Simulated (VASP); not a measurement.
# HgSe (F-43m) in VASP: further runs

The runs below take HgSe through single point, relaxation of cell and atoms, with PBE, HSE06.

All numbers are computed with VASP 6.6.1; they aren't measurements. Logs are shortened: lines on timing, memory, paths and dates and some standing lists are left out, and cuts for length are marked.

## 1. The structure

It takes space group F-43m (No. 216, cubic). Conventional cell: a = 6.078 Å, b = 6.078 Å, c = 6.078 Å, α = 90.00°, β = 90.00°, γ = 90.00°. Hg (site symmetry -43m) has 4 Se at 2.63 Å as nearest neighbours. Se (site symmetry -43m) has 4 Hg at 2.63 Å as nearest neighbours.

## 2. Single point, PBE

File INCAR:

```
SYSTEM = HgSe
  PREC = Accurate
  ENCUT = 520
  EDIFF = 1E-6
  ISMEAR = 0
  SIGMA = 0.017
  LREAL = .FALSE.
  LASPH = .TRUE.
  NELM = 60
  ALGO = Fast
  ISIF = 2
  LWAVE = .FALSE.
  LCHARG = .TRUE.
  GGA = PE
  LELF = .TRUE.
  LVHAR = .TRUE.
```

File KPOINTS:

```
regular mesh
0
G
  8 8 8
  0 0 0
```

File POSCAR:

```
HgSe
1.0
    0.0000000000      3.0390000000      3.0390000000
    3.0390000000      0.0000000000      3.0390000000
    3.0390000000      3.0390000000      0.0000000000
Hg Se
1 1
Direct
    0.0000000000      0.0000000000      0.0000000000
    0.7500000000      0.7500000000      0.7500000000
```

Potentials or basis: VASP PAW PBE potentials, release 64 (Hg, Se).

The run is started by

```
$ cat potpaw_PBE.64/Hg/POTCAR potpaw_PBE.64/Se/POTCAR > POTCAR
$ mpirun -np 1 vasp_std > vasp.out
```

OUTCAR:

```text
SYSTEM = HgSe
   PREC = Accurate
   ENCUT = 520
   EDIFF = 1E-6
   ISMEAR = 0
   LREAL = .FALSE.
   LASPH = .TRUE.
   NELM = 60
   ISIF = 2
   GGA = PE

 ion  position               nearest neighbor table
   1  0.000  0.000  0.000-   2 2.63   2 2.63   2 2.63   2 2.63
   2  0.750  0.750  0.750-   1 2.63   1 2.63   1 2.63   1 2.63

  LATTYP: Found a face centered cubic cell.
 ALAT       =     6.0780000000

  Lattice vectors:

 A1 = (   0.0000000000,   3.0390000000,   3.0390000000)
 A2 = (   3.0390000000,   0.0000000000,   3.0390000000)
 A3 = (   3.0390000000,   3.0390000000,   0.0000000000)

Analysis of symmetry for initial positions (statically):
=====================================================================
 Subroutine PRICEL returns:
 Original cell was already a primitive cell.

 Routine SETGRP: Setting up the symmetry group for a
 face centered cubic supercell.

 Subroutine GETGRP returns: Found 24 space group operations
 (whereof 24 operations were pure point group operations)
 out of a pool of 48 trial point group operations.

The static configuration has the point symmetry T_d .

Analysis of symmetry for dynamics (positions and initial velocities):
=====================================================================
 Subroutine PRICEL returns:
 Original cell was already a primitive cell.

 Routine SETGRP: Setting up the symmetry group for a
 face centered cubic supercell.

 Subroutine GETGRP returns: Found 24 space group operations
 (whereof 24 operations were pure point group operations)
 out of a pool of 48 trial point group operations.

The dynamic configuration has the point symmetry T_d .

 Subroutine INISYM returns: Found 24 space group operations
 (whereof 24 operations are pure point group operations),
 and found     1 'primitive' translations

----------------------------------------------------------------------------------------

                                     Primitive cell

  volume of cell :      56.1335

  direct lattice vectors                    reciprocal lattice vectors
     0.000000000  3.039000000  3.039000000    -0.164527805  0.164527805  0.164527805
     3.039000000  0.000000000  3.039000000     0.164527805 -0.164527805  0.164527805
     3.039000000  3.039000000  0.000000000     0.164527805  0.164527805 -0.164527805

  length of vectors
     4.297795016  4.297795016  4.297795016     0.284970518  0.284970518  0.284970518

  position of ions in fractional coordinates (direct lattice)
     0.000000000  0.000000000  0.000000000
     0.750000000  0.750000000  0.750000000

  ion indices of the primitive-cell ions
   primitive index   ion index
                 1           1
                 2           2

----------------------------------------------------------------------------------------

 KPOINTS: regular mesh

Automatic generation of k-mesh.
 Grid dimensions read from file:
 generate k-points for:    8    8    8

 Generating k-lattice:

  Cartesian coordinates                     Fractional coordinates (reciprocal lattice)
    -0.020565976  0.020565976  0.020565976     0.125000000  0.000000000  0.000000000
     0.020565976 -0.020565976  0.020565976     0.000000000  0.125000000  0.000000000
     0.020565976  0.020565976 -0.020565976     0.000000000  0.000000000  0.125000000

  Length of vectors
     0.035621315  0.035621315  0.035621315

  Shift w.r.t. Gamma in fractional coordinates (k-lattice)
     0.000000000  0.000000000  0.000000000

 Subroutine IBZKPT returns following result:
 ===========================================

 Found     29 irreducible k-points:

 Following reciprocal coordinates:
            Coordinates               Weight
  0.000000  0.000000  0.000000      1.000000
  0.125000  0.000000  0.000000      8.000000
  0.250000  0.000000  0.000000      8.000000
  0.375000  0.000000  0.000000      8.000000
  0.500000  0.000000  0.000000      4.000000
  0.125000  0.125000  0.000000      6.000000
[... 16 lines left out ...]
  0.500000  0.250000  0.125000     48.000000
 -0.375000  0.250000  0.125000     24.000000
 [... further k-points ...]
   k-points           NKPTS =     29   k-points in BZ     NKDIM =     29   number of bands    NBANDS=     13
   number of dos      NEDOS =    301   number of ions     NIONS =      2
   total plane-waves  NPLWV =  32768
   dimension x,y,z NGX =    32 NGY =   32 NGZ =   32
   dimension x,y,z NGXF=    64 NGYF=   64 NGZF=   64
   ions per type =               1   1
   NGX,Y,Z   is equivalent  to a cutoff of  12.38, 12.38, 12.38 a.u.
   NGXF,Y,Z  is equivalent  to a cutoff of  24.76, 24.76, 24.76 a.u.
 SYSTEM =  HgSe
   PREC   = accura    normal or accurate (medium, high low for compatibility)
   ISTART =      0    job   : 0-new  1-cont  2-samecut
   ICHARG =      2    charge: 1-file 2-atom 10-const
   ISPIN  =      1    spin polarized calculation?
   LNONCOLLINEAR =      F non collinear calculations
   LSORBIT =      F    spin-orbit coupling
   LASPH  =      T    aspherical Exc in radial PAW
   ENCUT  =  520.0 eV  38.22 Ry    6.18 a.u.   7.99  7.99  7.99*2*pi/ulx,y,z
   NELM   =     60;   NELMIN=  2; NELMDL= -5     # of ELM steps
   EDIFF  = 0.1E-05   stopping-criterion for ELM
   LREAL  =      F    real-space projection
   EDIFFG = 0.1E-04   stopping-criterion for IOM
   NSW    =      0    number of steps for IOM
   IBRION =     -1    ionic relax: 0-MD 1-quasi-New 2-CG
   NFREE  =      0    steps in history (QN), initial steepest desc. (CG)
   ISIF   =      2    stress and relaxation
   ISYM   =      2    0-nonsym 1-usesym 2-fastsym
   POTIM  = 0.5000    time-step for ionic-motion
   TEBEG  =    0.0;   TEEND  =   0.0 temperature during run
   PSTRESS=    0.0 pullay stress
   NELECT =      18.0000    total number of electrons
   NUPDOWN=      -1.0000    fix difference up-down
   EMIN   =  10.00;   EMAX   =-10.00  energy-range for DOS
   EFERMI =   0.00;   METHOD = LEGACY
   ISMEAR =     0;   SIGMA  =   0.02  broadening in eV -4-tet -1-fermi 0-gaus
   EFERMI_NEDOS =   21; number of points for ismear=-14 and -15
   IALGO  =     68    algorithm
   IMIX   =      4    mixing-type and parameters
     AMIX     =   0.40;   BMIX     =  1.00
     AMIX_MAG =   1.60;   BMIX_MAG =  1.00
  volume/ion in A,a.u.               =      28.07       189.40
  Fermi-wavevector in a.u.,A,eV,Ry     =   1.120534  2.117502 17.083421  1.255596
  Thomas-Fermi vector in A             =   2.257181
   LORBIT       =      0    0 simple, 1 ext, 2 COOP (PROOUT), +10 PAW based schemes
   GGA     = PE    functional components
   LHFCALC =     F    Hartree Fock is set to
   AEXX    =    0.0000 exact exchange contribution
   IVDW    =     0    specifies the selected vdW correction
   LEPSILON=     F    determine dielectric tensor
   LRPA    =     F    only Hartree local field effects (RPA)
 non-spin polarized calculation
 RMM-DIIS sequential band-by-band and
 Gauss-broadening in eV      SIGMA  =   0.02
  energy-cutoff  :      520.00
  volume of cell :       56.13
 maximum number of plane-waves:      1540
   NGX = 15   NGY = 15   NGZ = 15

 number of electron      18.0000004 magnetization

 Free energy of the ion-electron system (eV)
  ---------------------------------------------------
  ext. energy  EPLUGINS =         0.00000000
  ---------------------------------------------------
  free energy    TOTEN  =        -4.00847569 eV

  energy without entropy =       -4.00842447  energy(sigma->0) =       -4.00845008

 E-fermi :   1.7753     XC(G=0):  -9.0577

 val. band max:        1.7701143278   @ k =   0.0000   0.0000   0.0000
 cond. band min:       2.3905563616   @ k =   0.1250   0.0000   0.0000
 fundamental gap:      0.6204420339
 Fermi energy:         1.7752919877

 k-point     1 :       0.0000    0.0000    0.0000
  band No.  band energies     occupation
      1     -11.7117      2.00000
      2      -5.4162      2.00000
      3      -5.4162      2.00000
      4      -5.4162      2.00000
      5      -4.6684      2.00000
      6      -4.6684      2.00000
      7       0.8348      2.00000
      8       1.7701      1.33333
      9       1.7701      1.33333
     10       1.7701      1.33333
     11       7.2575      0.00000
     12       7.2575      0.00000
     13       7.2575      0.00000

 k-point     2 :       0.1250    0.0000    0.0000
  band No.  band energies     occupation
      1     -11.6449      2.00000
      2      -5.3877      2.00000
      3      -5.3855      2.00000
      4      -5.3855      2.00000
      5      -4.6708      2.00000
      6      -4.6708      2.00000
      7      -0.0840      2.00000
      8       1.6100      2.00000
      9       1.6100      2.00000
     10       2.3906      0.00000
     11       6.9276      0.00000
     12       7.4758      0.00000
     13       7.4758      0.00000

 k-point     3 :       0.2500    0.0000    0.0000
  band No.  band energies     occupation
      1     -11.4788      2.00000
      2      -5.3174      2.00000
      3      -5.3174      2.00000
      4      -5.2447      2.00000
      5      -4.6654      2.00000
      6      -4.6654      2.00000
      7      -1.4927      2.00000
      8       1.2531      2.00000
      9       1.2531      2.00000
     10       2.8449      0.00000
     11       7.1504      0.00000
     12       7.8630      0.00000
     13       7.8630      0.00000
[... 305 lines left out ...]
 k-point    23 :       0.5000    0.2500    0.1250
  band No.  band energies     occupation
      1     -11.2117      2.00000
      2      -5.2122      2.00000
      3      -5.1601      2.00000
      4      -4.8832      2.00000
      5      -4.6348      2.00000
      6      -4.5450      2.00000
      7      -2.8554      2.00000
      8      -0.4636      2.00000
      9       0.4420      2.00000
     10       4.3872      0.00000
     11       6.8490      0.00000
     12       7.7639      0.00000
     13       9.3225      0.00000

 k-point    24 :      -0.3750    0.2500    0.1250
  band No.  band energies     occupation
      1     -11.1523      2.00000
      2      -5.1932      2.00000
      3      -5.1355      2.00000
      4      -4.7214      2.00000
      5      -4.6490      2.00000
      6      -4.2756      2.00000
      7      -3.5113      2.00000
      8      -0.6032      2.00000
      9       0.2604      2.00000
     10       4.4366      0.00000
     11       7.0645      0.00000
     12       8.0960      0.00000
     13       9.5586      0.00000

 [... further k-points ...]
[... 5 lines left out ...]
  --------------------------------------------------------------------------------------
  -------------------------------------------------------------------------------------
  Total        1.7589683      1.7589683      1.7589683      0.0000000      0.0000000      0.0000000
  in kB       50.2049463     50.2049463     50.2049463      0.0000000      0.0000000      0.0000000
  external PRESSURE =      50.2049463 kB  Pullay stress =       0.0000000 kB

 VOLUME and BASIS-vectors are now :
 -----------------------------------------------------------------------------
  energy-cutoff  :      520.00
  volume of cell :       56.13
      direct lattice vectors                 reciprocal lattice vectors
     0.000000000  3.039000000  3.039000000    -0.164527805  0.164527805  0.164527805
     3.039000000  0.000000000  3.039000000     0.164527805 -0.164527805  0.164527805
     3.039000000  3.039000000  0.000000000     0.164527805  0.164527805 -0.164527805

 POSITION                                       TOTAL-FORCE (eV/Angst)
 -----------------------------------------------------------------------------------
      0.00000      0.00000      0.00000        -0.000000     -0.000000     -0.000000
      4.55850      4.55850      4.55850         0.000000      0.000000      0.000000
 -----------------------------------------------------------------------------------
    total drift:                                0.000000      0.000000      0.000000

  FREE ENERGIE OF THE ION-ELECTRON SYSTEM (eV)
  ---------------------------------------------------
  free  energy   TOTEN  =        -4.0084756912 eV

  energy  without entropy=       -4.0084244712  energy(sigma->0) =       -4.00845008
```

It took 17 s on 1 thread of Intel Xeon Platinum 8259CL at 2.50GHz (Skylake/Cascade Lake), shared host; peak memory 0.18 GiB.

What came out:

* Free energy: -4.0085 eV
* Pressure: 5.0 GPa
* Band gap on the k mesh: none (metal or under the smearing width)

Levels at points of the mesh, in eV from the Fermi level:
| k point | band 7 | band 8 | band 9 | band 10 | band 11 | band 12 |
| --- | --- | --- | --- | --- | --- | --- |
| (0.00, 0.00, 0.00) | -0.94 | -0.01 | -0.01 | -0.01 | 5.48 | 5.48 |
| (0.50, 0.00, 0.00) | -5.54 | -0.98 | -0.98 | 1.11 | 6.25 | 6.25 |
| (0.50, 0.50, 0.00) | -5.11 | -2.32 | -2.32 | 2.78 | 2.99 | 8.49 |

Spin-orbit coupling is left out, which matters for the levels of Hg.

## 3. Relaxation of cell and atoms, HSE06

POSCAR is that of step 2.

File INCAR.step1:

```
SYSTEM = HgSe
ALGO = Normal
EDIFF = 1E-5
ENCUT = 600
GGA = PE
ISMEAR = -1
LASPH = .TRUE.
LCHARG = .FALSE.
LREAL = .FALSE.
LWAVE = .TRUE.
NELM = 60
PREC = Accurate
SIGMA = 0.05
```

File INCAR.step2:

```
SYSTEM = HgSe
ALGO = Normal
EDIFF = 1E-6
EDIFFG = -0.005
ENCUT = 600
GGA = PE
HFSCREEN = 0.2
IBRION = 2
ISIF = 3
ISMEAR = -1
ISTART = 1
LASPH = .TRUE.
LCHARG = .FALSE.
LHFCALC = .TRUE.
LREAL = .FALSE.
LWAVE = .FALSE.
NELM = 60
NSW = 60
PREC = Accurate
PRECFOCK = Fast
SIGMA = 0.05
```

File KPOINTS:

```
k-points
0
G
  4 4 4
  0 0 0
```

Potentials or basis: VASP PAW PBE potentials, release 64 (Hg, Se).

The run is started by

```
$ cat potpaw_PBE.64/Hg/POTCAR potpaw_PBE.64/Se/POTCAR > POTCAR
$ cp INCAR.step1 INCAR
$ mpirun -np 1 vasp_std > vasp.out
$ cp INCAR.step2 INCAR
$ mpirun -np 1 vasp_std > vasp.out
```

OUTCAR:

```text
SYSTEM = HgSe
   EDIFF = 1E-6
   EDIFFG = -0.005
   ENCUT = 600
   GGA = PE
   HFSCREEN = 0.2
   IBRION = 2
   ISIF = 3
   ISMEAR = -1
   ISTART = 1
   LASPH = .TRUE.
   LHFCALC = .TRUE.
   LREAL = .FALSE.
   NELM = 60
   NSW = 60
   PREC = Accurate
   PRECFOCK = Fast

 ion  position               nearest neighbor table
   1  0.000  0.000  0.000-   2 2.63   2 2.63   2 2.63   2 2.63
   2  0.750  0.750  0.750-   1 2.63   1 2.63   1 2.63   1 2.63

  LATTYP: Found a face centered cubic cell.
 ALAT       =     6.0780000000

  Lattice vectors:

 A1 = (   0.0000000000,   3.0390000000,   3.0390000000)
 A2 = (   3.0390000000,   0.0000000000,   3.0390000000)
 A3 = (   3.0390000000,   3.0390000000,   0.0000000000)

Analysis of symmetry for initial positions (statically):
=====================================================================
 Subroutine PRICEL returns:
 Original cell was already a primitive cell.

 Routine SETGRP: Setting up the symmetry group for a
 face centered cubic supercell.

 Subroutine GETGRP returns: Found 24 space group operations
 (whereof 24 operations were pure point group operations)
[... 147 lines left out ...]

 number of electron      17.9999998 magnetization

 Free energy of the ion-electron system (eV)
  ---------------------------------------------------
  ext. energy  EPLUGINS =         0.00000000
  ---------------------------------------------------
  free energy    TOTEN  =        -5.21187932 eV

  energy without entropy =       -5.20879125  energy(sigma->0) =       -5.21033528

------------------------ aborting loop because EDIFF is reached ----------------------------------------

  FORCE on cell =-STRESS in cart. coord.  units (eV):
  Direction    XX          YY          ZZ          XY          YZ          ZX
  --------------------------------------------------------------------------------------
  -------------------------------------------------------------------------------------
  Total        1.1879487      1.1879487      1.1879487     -0.0000000      0.0000000     -0.0000000
  in kB       33.9067511     33.9067511     33.9067511     -0.0000000      0.0000000     -0.0000000
  external PRESSURE =      33.9067511 kB  Pullay stress =       0.0000000 kB
[... 59 lines left out ...]
--------------------------------------- Ionic step        3  -------------------------------------------

 number of electron      18.0000001 magnetization

 Free energy of the ion-electron system (eV)
  ---------------------------------------------------
  ext. energy  EPLUGINS =         0.00000000
  ---------------------------------------------------
  free energy    TOTEN  =        -5.24617956 eV

  energy without entropy =       -5.24316958  energy(sigma->0) =       -5.24467457

 E-fermi :   0.7168     XC(G=0):  -7.2944

 val. band max:        0.6820129023   @ k =   0.0000   0.0000   0.0000
 cond. band min:       2.4989164829   @ k =   0.2500   0.0000   0.0000
 fundamental gap:      1.8169035806
 Fermi energy:         0.7168440746

 k-point     1 :       0.0000    0.0000    0.0000
  band No.  band energies     occupation
      1     -13.5565      2.00000
      2      -7.1949      2.00000
      3      -7.1949      2.00000
      4      -7.1949      2.00000
      5      -6.5445      2.00000
      6      -6.5445      2.00000
      7       0.4070      1.99594
      8       0.6820      1.33493
      9       0.6820      1.33491
     10       0.6820      1.33488
     11       7.1800      0.00000
     12       7.1800      0.00000
     13       7.1800      0.00000
[... 139 lines left out ...]
  FREE ENERGIE OF THE ION-ELECTRON SYSTEM (eV)
  ---------------------------------------------------
  free  energy   TOTEN  =        -5.2461795593 eV

  energy  without entropy=       -5.2431695838  energy(sigma->0) =       -5.24467457

 reached required accuracy - stopping structural energy minimisation
```

OSZICAR.step1:

```text
N       E                     dE             d eps       ncg     rms          rms(c)
DAV:   1     0.127947375369E+03    0.12795E+03   -0.94051E+03   208   0.139E+03
DAV:   2     0.160066193892E+01   -0.12635E+03   -0.11888E+03   233   0.300E+02
DAV:   3    -0.423282705939E+01   -0.58335E+01   -0.58062E+01   238   0.664E+01
DAV:   4    -0.426552853133E+01   -0.32701E-01   -0.32696E-01   228   0.523E+00
DAV:   5    -0.426570798936E+01   -0.17946E-03   -0.17946E-03   243   0.359E-01    0.811E+00
DAV:   6    -0.395653679767E+01    0.30917E+00   -0.65211E-01   299   0.123E+01    0.629E+00
DAV:   7    -0.394425015410E+01    0.12287E-01   -0.14591E-01   218   0.317E+00    0.276E+00
DAV:   8    -0.394355478374E+01    0.69537E-03   -0.18498E-02   218   0.199E+00    0.232E-01
DAV:   9    -0.394338367116E+01    0.17111E-03   -0.23972E-03   228   0.782E-01    0.103E-01
DAV:  10    -0.394338606474E+01   -0.23936E-05   -0.21970E-04   218   0.227E-01    0.322E-02
DAV:  11    -0.394340483071E+01   -0.18766E-04   -0.62822E-05   208   0.914E-02    0.164E-02
DAV:  12    -0.394340194945E+01    0.28813E-05   -0.16157E-05   109   0.662E-02
   1 F= -.39434019E+01 E0= -.39419079E+01  d E =-.298812E-02
```

It took 12 min on 1 thread of Intel Xeon Platinum 8259CL at 2.50GHz (Skylake/Cascade Lake), shared host; peak memory 0.32 GiB.

Results:

* Free energy: -5.2462 eV
* Relaxed volume: 29.78 Å³/atom
* Relaxed cell: a = 4.383 Å, b = 4.383 Å, c = 4.383 Å, α = 60.00°, β = 60.00°, γ = 60.00°
* Space group after relaxing (to 0.05 Å): F-43m (No. 216)
* Energy gained by relaxing: 17.2 meV/atom
* Ionic steps: 3
* Pressure after relaxing: 0.0 GPa
* Band gap on the k mesh: none (metal or under the smearing width)

Step by step:
```csv
step,energy change (eV),largest force (eV/Å),pressure (GPa),volume (Å³)
1,0.0000,0.0000,3.39,56.13
2,-0.0283,0.0000,-1.19,61.10
3,-0.0343,0.0000,0.00,59.55
```

Final structure:
```
Hg Se
1.0
     0.00000    3.09949    3.09949
     3.09949    0.00000    3.09949
     3.09949    3.09949    0.00000
Hg Se
1 1
Direct
  0.00000 0.00000 0.00000
  0.75000 0.75000 0.75000
```

Levels at points of the mesh, in eV from the Fermi level:
| k point | band 5 | band 6 | band 7 | band 8 | band 9 | band 10 | band 11 | band 12 | band 13 |
| --- | --- | --- | --- | --- | --- | --- | --- | --- | --- |
| (0.00, 0.00, 0.00) | -7.26 | -7.26 | -0.31 | -0.03 | -0.03 | -0.03 | 6.46 | 6.46 | 6.46 |
| (0.50, 0.00, 0.00) | -7.22 | -6.95 | -5.51 | -0.99 | -0.99 | 1.91 | 7.20 | 7.20 | 7.89 |
| (0.50, 0.50, 0.00) | -7.17 | -6.89 | -5.23 | -2.28 | -2.28 | 3.58 | 3.84 | 9.39 | 10.83 |

Caveat: the k mesh is coarse (spacing up to 0.45 Å⁻¹), so the values aren't converged, least of all with exact exchange; the PAW data sets were made with another functional, which shifts forces and pressure a little. The run has no spin-orbit coupling, so splittings on Hg are missing.

(Continued in part 2 of 2.)
